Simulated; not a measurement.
Sr-87 NMR of the central transition in SrZn2N2

Cell: a Materials Project structure (computed, not necessarily an observed phase), atoms as given.

```cif
data_SrZn2N2
_symmetry_space_group_name_H-M 'C2/m'
_symmetry_Int_Tables_number 12
_cell_length_a 6.4012
_cell_length_b 10.4060
_cell_length_c 6.3244
_cell_angle_alpha 90.000
_cell_angle_beta 90.021
_cell_angle_gamma 90.000
loop_
_atom_site_label
_atom_site_type_symbol
_atom_site_symmetry_multiplicity
_atom_site_Wyckoff_symbol
_atom_site_fract_x
_atom_site_fract_y
_atom_site_fract_z
Sr1 Sr 4 h 0.5000 0.1753 0.5000
Sr3 Sr 2 b 0.5000 0.0000 0.0000
Zn4 Zn 8 j 0.3575 0.6624 0.1379
Zn8 Zn 4 i 0.1314 0.0000 0.3507
N10 N 8 j 0.1948 0.8326 0.1969
N14 N 4 i 0.7614 0.0000 0.3217
```

One atom of each set is listed; the run and its k-mesh use a cell of 15 atoms with edges of 6.11, 6.11, 6.32 Å.

The numbers come from a DFT calculation (PBE, plane waves and PAW, scalar-relativistic, 420 eV cutoff, Γ-centred 5×5×5 k-points, Fermi–Dirac smearing 0.02 eV).

Sr-87 has I = 9/2 and Q = 305.0 mb (Pyykkö 2018); at 21.1 T its Larmor frequency is ν₀ = 39.1 MHz. Only the quadrupole interaction is simulated: positions count from each site's isotropic chemical shift, and shift anisotropy, dipolar and J coupling are left out.

The Sr sites: Sr1 (2 atoms; 6 N at 2.72–2.81 Å); Sr3 (1 atom; 6 N at 2.63–2.90 Å).

Fitted components of the simulated spectrum:

```tsv
component	|C_Q| (MHz)	η
A	25.2	0.81
B	54.0	0.83
```

Q: Which site most likely gives which component?

A: By the calculation, A is Sr1, B is Sr3. Like point charges on the first shell alone (each adding as 1/d³) would give the same order.

Without spin–orbit coupling (the program notes it for Sr) the gradients can shift by some per cent, and by up to a factor of two, as the program warns. With a gap of 0.4 eV on this mesh, the gradients can still move by some per cent as the k-mesh gets denser.

Hardware: 1 thread of Arm Neoverse V1 (aarch64; 8 cores open to the job, memory cap 3.0 GiB, no GPU), a shared host with a load of 0.3 a core. Wall time 81 s, CPU time 81 s, peak memory 0.78 GiB.
